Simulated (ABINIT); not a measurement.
# MnNi3 (Pm-3m) in ABINIT: single point with PBE

Aim: the single point of MnNi3 with PBE.

Everything below comes from runs of ABINIT 10.8.3 (patched build). Logs are shortened: lines on timing, memory, paths and dates and some standing lists are left out, and cuts for length are marked. The log counts tension as positive stress, the text compression.

**1. Starting point**

It takes space group Pm-3m (No. 221, cubic). The conventional cell has a = 3.593 Å, b = 3.593 Å, c = 3.593 Å, α = 90.00°, β = 90.00°, γ = 90.00°. Ni (site symmetry 4/mmm) is surrounded by 8 Ni at 2.54 Å and 4 Mn at 2.54 Å. Mn (site symmetry m-3m) has 12 Ni at 2.54 Å as nearest neighbours.

**2. Single point, PBE, collinear spin, ferromagnetic start**

The input, run.abi:

```
pp_dirpath "./"
pseudos "Ni.GGA_PBE-JTH.xml, Mn.GGA_PBE-JTH.xml"

acell 6.7897859658 6.7897859658 6.7897859658
rprim
     1.0000000000     0.0000000000     0.0000000000
     0.0000000000     1.0000000000     0.0000000000
     0.0000000000     0.0000000000     1.0000000000
ntypat 2
znucl 28 25
natom 4
typat 1 1 1 2
xcart
     1.7965000000     1.7965000000     0.0000000000
     1.7965000000     0.0000000000     1.7965000000
     0.0000000000     1.7965000000     1.7965000000
     0.0000000000     0.0000000000     0.0000000000 Angstrom

ecut 1115.666836 eV
pawecutdg 63.0
pawxcdev 0

kptopt 1
ngkpt 7 7 7
nshiftk 1
shiftk 0.0 0.0 0.0

ixc 11

nband 44
occopt 3
tsmear 0.05 eV

nsppol 2
spinat
     0.0000000000     0.0000000000     2.5000000000
     0.0000000000     0.0000000000     2.5000000000
     0.0000000000     0.0000000000     2.5000000000
     0.0000000000     0.0000000000     5.0000000000

nstep 100
tolvrs 1.0e-9

iomode 3
prtwf 0
prtden 0
prteig 0
prtebands 0
```

Potentials or basis: JTH PAW PBE v2.0.

The run is started by

```console
abinit run.abi > log 2>&1
```

run.abo:

```text
.Version 10.8.3 of ABINIT
 Symmetries : space group Pm -3 m (#221); Bravais cP (primitive cubic)
================================================================================
 Values of the parameters that define the memory need of the present run
     intxc =       0    ionmov =       0      iscf =      17    lmnmax =      18
     lnmax =       6     mgfft =      40  mpssoang =       3    mqgrid =    3001
     natom =       4  nloc_mem =       2    nspden =       2   nspinor =       1
    nsppol =       2      nsym =      48    n1xccc =       1    ntypat =       2
    occopt =       3   xclevel =       2
       mpw =        3939          nfft =       64000          nkpt =          20
 PAW method is used; the additional fine FFT grid is defined by:
   mgfftf=        50    nfftf =    125000
================================================================================
================================================================================

--------------------------------------------------------------------------------
------------- Echo of variables that govern the present computation ------------
--------------------------------------------------------------------------------
 -outvars: echo values of preprocessed input variables --------
            acell      6.7897859658E+00  6.7897859658E+00  6.7897859658E+00 Bohr
              amu      5.86900000E+01  5.49380500E+01
             ecut      4.10000000E+01 Hartree
              ixc          11
         kptrlatt        7    0    0      0    7    0      0    0    7
          kptrlen      4.75285018E+01
            natom           4
            nband          44
            ngfft          40      40      40
          ngfftdg          50      50      50
             nkpt          20
           nspden           2
           nsppol           2
            nstep         100
             nsym          48
           ntypat           2
           occopt           3
        pawecutdg      6.30000000E+01 Hartree
         pawxcdev           0
           prtden           0
        prtebands           0
           prteig           0
            prtwf           0
          spgroup         221
           spinat      0.0000000000E+00  0.0000000000E+00  2.5000000000E+00
                       0.0000000000E+00  0.0000000000E+00  2.5000000000E+00
                       0.0000000000E+00  0.0000000000E+00  2.5000000000E+00
                       0.0000000000E+00  0.0000000000E+00  5.0000000000E+00
           tolvrs      1.00000000E-09
           tsmear      1.83746611E-03 Hartree
            typat      1  1  1  2
           useylm           1
           xangst      1.7964999988E+00  1.7964999988E+00  0.0000000000E+00
                       1.7964999988E+00  0.0000000000E+00  1.7964999988E+00
                       0.0000000000E+00  1.7964999988E+00  1.7964999988E+00
                       0.0000000000E+00  0.0000000000E+00  0.0000000000E+00
            xcart      3.3948929829E+00  3.3948929829E+00  0.0000000000E+00
                       3.3948929829E+00  0.0000000000E+00  3.3948929829E+00
                       0.0000000000E+00  3.3948929829E+00  3.3948929829E+00
                       0.0000000000E+00  0.0000000000E+00  0.0000000000E+00
             xred      5.0000000000E-01  5.0000000000E-01  0.0000000000E+00
                       5.0000000000E-01  0.0000000000E+00  5.0000000000E-01
                       0.0000000000E+00  5.0000000000E-01  5.0000000000E-01
                       0.0000000000E+00  0.0000000000E+00  0.0000000000E+00
            znucl       28.00000   25.00000

================================================================================

 chkinp: Checking input parameters for consistency.

================================================================================
== DATASET  1 ==================================================================

--- !DatasetInfo
iteration_state: {dtset: 1, }
dimensions: {natom: 4, nkpt: 20, mband: 44, nsppol: 2, nspinor: 1, nspden: 2, mpw: 3939, }
cutoff_energies: {ecut:  41.0, pawecutdg:  63.0, }
electrons: {nelect:   6.90000000E+01, charge:   0.00000000E+00, occopt:   3.00000000E+00, tsmear:   1.83746611E-03, }
meta: {optdriver: 0, ionmov: 0, optcell: 0, iscf: 17, paral_kgb: 0, }
...

 Exchange-correlation functional for the present dataset will be:
  GGA: Perdew-Burke-Ernzerhof functional - ixc=11
  J.P.Perdew, K.Burke, M.Ernzerhof, PRL 77, 3865 (1996)

 Real(R)+Recip(G) space primitive vectors, cartesian coordinates (Bohr,Bohr^-1):
 R(1)=  6.7897860  0.0000000  0.0000000  G(1)=  0.1472800  0.0000000  0.0000000
 R(2)=  0.0000000  6.7897860  0.0000000  G(2)=  0.0000000  0.1472800  0.0000000
 R(3)=  0.0000000  0.0000000  6.7897860  G(3)=  0.0000000  0.0000000  0.1472800
 Unit cell volume ucvol=  3.1301724E+02 bohr^3
[... 104 lines left out ...]

 Integrated electronic and magnetization densities in atomic spheres:
 ------------------------------------------------------------------------------------------------------------
 Radius=ratsph(iatom), smearing ratsm=  0.0000. Diff(up-dn)=approximate z local magnetic moment.
    Atom    Radius    up_density   dn_density  Total(up+dn)  Diff(up-dn)
    1 Ni   1.81432     8.207869     7.613842     15.821711     0.594026
    2 Ni   1.81432     8.207869     7.613842     15.821711     0.594026
    3 Ni   1.81432     8.207869     7.613842     15.821711     0.594026
    4 Mn   2.11192     8.181051     4.987297     13.168348     3.193754
 ------------------------------------------------------------------------------------------------------------
  Sum:                32.804657    27.828823     60.633480     4.975834
 Total magnetization (from the atomic spheres):                4.975834
 Total magnetization (exact up - dn):                          4.883831

================================================================================

 ----iterations are completed or convergence reached----

 Mean square residual over all n,k,spin=   79.886E-09; max=  79.526E-06
 reduced coordinates (array xred) for    4 atoms
       0.500000000000      0.500000000000      0.000000000000
       0.500000000000      0.000000000000      0.500000000000
       0.000000000000      0.500000000000      0.500000000000
       0.000000000000      0.000000000000      0.000000000000
 rms dE/dt=  0.0000E+00; max dE/dt=  0.0000E+00; dE/dt below (all hartree)
    1       0.000000000000      0.000000000000      0.000000000000
    2       0.000000000000      0.000000000000      0.000000000000
    3       0.000000000000      0.000000000000      0.000000000000
    4       0.000000000000      0.000000000000      0.000000000000

 cartesian coordinates (angstrom) at end:
    1      1.79649999878642     1.79649999878642     0.00000000000000
    2      1.79649999878642     0.00000000000000     1.79649999878642
    3      0.00000000000000     1.79649999878642     1.79649999878642
    4      0.00000000000000     0.00000000000000     0.00000000000000

 cartesian forces (hartree/bohr) at end:
    1     -0.00000000000000    -0.00000000000000    -0.00000000000000
    2     -0.00000000000000    -0.00000000000000    -0.00000000000000
    3     -0.00000000000000    -0.00000000000000    -0.00000000000000
    4     -0.00000000000000    -0.00000000000000    -0.00000000000000
 frms,max,avg= 0.0000000E+00 0.0000000E+00   0.000E+00  0.000E+00  0.000E+00 h/b

 cartesian forces (eV/Angstrom) at end:
    1     -0.00000000000000    -0.00000000000000    -0.00000000000000
    2     -0.00000000000000    -0.00000000000000    -0.00000000000000
    3     -0.00000000000000    -0.00000000000000    -0.00000000000000
    4     -0.00000000000000    -0.00000000000000    -0.00000000000000
 frms,max,avg= 0.0000000E+00 0.0000000E+00   0.000E+00  0.000E+00  0.000E+00 e/A
 length scales=  6.789785965800  6.789785965800  6.789785965800 bohr
              =  3.592999997573  3.592999997573  3.592999997573 angstroms
 Fermi (or HOMO) energy (hartree) =   0.37823   Average Vxc (hartree)=  -0.47297
 Magnetization (Bohr magneton)=  4.88383669E+00
 Total spin up =  3.69419183E+01   Total spin down =  3.20580817E+01
 Eigenvalues (hartree) for nkpt=  20  k points, SPIN UP:
 kpt#   1, nband= 44, wtk=  0.00292, kpt=  0.0000  0.0000  0.0000 (reduced coord)
  -3.42391   -3.42299   -3.42299   -2.58092   -1.96953   -1.96953   -1.96953   -1.96699
  -1.96699   -1.96699   -1.96526   -1.96526   -1.96526   -1.43183   -1.43183   -1.43183
   0.06132    0.20575    0.20575    0.22639    0.23203    0.23203    0.23203    0.29794
   0.29794    0.29794    0.33848    0.33848    0.35625    0.36207    0.36207    0.36207
   0.36990    0.36990    0.38252    0.38252    0.38252    0.46862    0.46862    0.46862
   0.70695    0.70695    0.72542    0.88609
      occupation numbers for kpt#   1
   1.00000    1.00000    1.00000    1.00000    1.00000    1.00000    1.00000    1.00000
   1.00000    1.00000    1.00000    1.00000    1.00000    1.00000    1.00000    1.00000
   1.00000    1.00000    1.00000    1.00000    1.00000    1.00000    1.00000    1.00000
   1.00000    1.00000    1.00000    1.00000    0.99999    0.99985    0.99985    0.99985
   0.98935    0.98935    0.08840    0.08840    0.08840    0.00000    0.00000    0.00000
   0.00000    0.00000    0.00000    0.00000
 prteigrs : prtvol=0 or 1, do not print more k-points.

 Eigenvalues (hartree) for nkpt=  20  k points, SPIN DOWN:
 kpt#   1, nband= 44, wtk=  0.00292, kpt=  0.0000  0.0000  0.0000 (reduced coord)
  -3.39591   -3.39497   -3.39497   -2.44903   -1.94233   -1.94233   -1.94233   -1.94026
  -1.94026   -1.94026   -1.93748   -1.93748   -1.93748   -1.30283   -1.30283   -1.30283
   0.06473    0.23600    0.23926    0.23926    0.26333    0.26333    0.26333    0.33073
   0.33073    0.33073    0.36343    0.36343    0.38518    0.39524    0.39524    0.39524
   0.45059    0.45059    0.46916    0.46916    0.46916    0.47204    0.47204    0.47204
   0.73847    0.73847    0.74664    0.88422
      occupation numbers for kpt#   1
   1.00000    1.00000    1.00000    1.00000    1.00000    1.00000    1.00000    1.00000
   1.00000    1.00000    1.00000    1.00000    1.00000    1.00000    1.00000    1.00000
   1.00000    1.00000    1.00000    1.00000    1.00000    1.00000    1.00000    1.00000
   1.00000    1.00000    0.99968    0.99968    0.02230    0.00010    0.00010    0.00010
   0.00000    0.00000    0.00000    0.00000    0.00000    0.00000    0.00000    0.00000
   0.00000    0.00000    0.00000    0.00000
 prteigrs : prtvol=0 or 1, do not print more k-points.

--- !EnergyTerms
iteration_state     : {dtset: 1, }
comment             : Components of total free energy in Hartree
kinetic             :  9.94029449127319E+01
hartree             :  1.45186013270652E+02
xc                  : -2.37106095970129E+01
Ewald energy        : -4.02984118271671E+02
psp_core            :  2.11216358305535E+01
local_psp           : -4.30710009559817E+02
PAW spherical_terms : -2.57458201376871E+01
internal            : -6.17439963552251E+02
'-kT*entropy'       : -9.62568399343983E-04
total_energy        : -6.17440926120650E+02
total_energy_eV     : -1.68014235247452E+04
...

--- !EnergyTermsDC
iteration_state     : {dtset: 1, }
comment             : '"Double-counting" decomposition of free energy'
band_energy         : -5.78244819241135E+01
Ewald energy        : -4.02984118271671E+02
psp_core            :  2.11216358305535E+01
xc_dc               : -1.38048261120928E+02
PAW spherical_terms : -3.97047411846985E+01
internal            : -6.17439966670857E+02
'-kT*entropy'       : -9.62568399343983E-04
total_energy_dc     : -6.17440929239257E+02
total_energy_dc_eV  : -1.68014236096068E+04
...

--- !EnergyTermsWithPAWCore
iteration_state     : {dtset: 1, }
comment             : 'Components of total free energy, including PAW core contributions'
Total energy        : -5.72104330083433E+03
Total energy DC     : -5.72104330395294E+03
Total energy (eV)   : -1.55677518988985E+05
Total energy DC (eV): -1.55677519073847E+05
...

 Cartesian components of stress tensor (hartree/bohr^3)
  sigma(1 1)=  1.13948120E-04  sigma(3 2)=  0.00000000E+00
  sigma(2 2)=  1.13948120E-04  sigma(3 1)=  0.00000000E+00
  sigma(3 3)=  1.13948120E-04  sigma(2 1)=  0.00000000E+00

-Cartesian components of stress tensor (GPa)         [Pressure= -3.3525E+00 GPa]
- sigma(1 1)=  3.35246944E+00  sigma(3 2)=  0.00000000E+00
- sigma(2 2)=  3.35246944E+00  sigma(3 1)=  0.00000000E+00
- sigma(3 3)=  3.35246944E+00  sigma(2 1)=  0.00000000E+00

== END DATASET(S) ==============================================================
================================================================================

 -outvars: echo values of variables after computation  --------
            acell      6.7897859658E+00  6.7897859658E+00  6.7897859658E+00 Bohr
           etotal     -6.1744092924E+02
            fcart     -0.0000000000E+00 -0.0000000000E+00 -0.0000000000E+00
                      -0.0000000000E+00 -0.0000000000E+00 -0.0000000000E+00
                      -0.0000000000E+00 -0.0000000000E+00 -0.0000000000E+00
                      -0.0000000000E+00 -0.0000000000E+00 -0.0000000000E+00
           strten      1.1394812012E-04  1.1394812012E-04  1.1394812012E-04
                       0.0000000000E+00  0.0000000000E+00  0.0000000000E+00
           xangst      1.7964999988E+00  1.7964999988E+00  0.0000000000E+00
                       1.7964999988E+00  0.0000000000E+00  1.7964999988E+00
                       0.0000000000E+00  1.7964999988E+00  1.7964999988E+00
                       0.0000000000E+00  0.0000000000E+00  0.0000000000E+00
             xred      5.0000000000E-01  5.0000000000E-01  0.0000000000E+00
                       5.0000000000E-01  0.0000000000E+00  5.0000000000E-01
                       0.0000000000E+00  5.0000000000E-01  5.0000000000E-01
                       0.0000000000E+00  0.0000000000E+00  0.0000000000E+00
 Calculation completed.
```

Wall time 9 min (1 thread of Arm Neoverse V1, shared host); peak memory 0.3 GiB.

What came out:

```
Free energy                                           : -16801.4236 eV
Pressure                                              : -3.4 GPa
Band gap on the k mesh                                : none (metal or under the smearing width)
Net moment                                            : 4.88 μB per cell
Site moments                                          : Ni +0.59; Mn +3.19 μB
Valence electrons inside the program's atomic spheres : Ni 15.82; Mn 13.17
```

**3. The reference run**

An earlier run on the cell as given: functional PBE; potentials or basis JTH PAW PBE v2.0; cutoff 1116 eV; k mesh 7 × 7 × 7; occupations fermi-dirac, width 0.05 eV; collinear spin, ferromagnetic start; starting moments [1.0, 1.0, 1.0, 4.0] μB.

- Pressure: -3.4 GPa
- Band gap on the k mesh: none (metal or under the smearing width)
- Net moment: 4.88 μB per cell
- Site moments: Ni +0.59; Mn +3.19 μB
- Valence electrons inside the program's atomic spheres: Ni 15.82; Mn 13.17
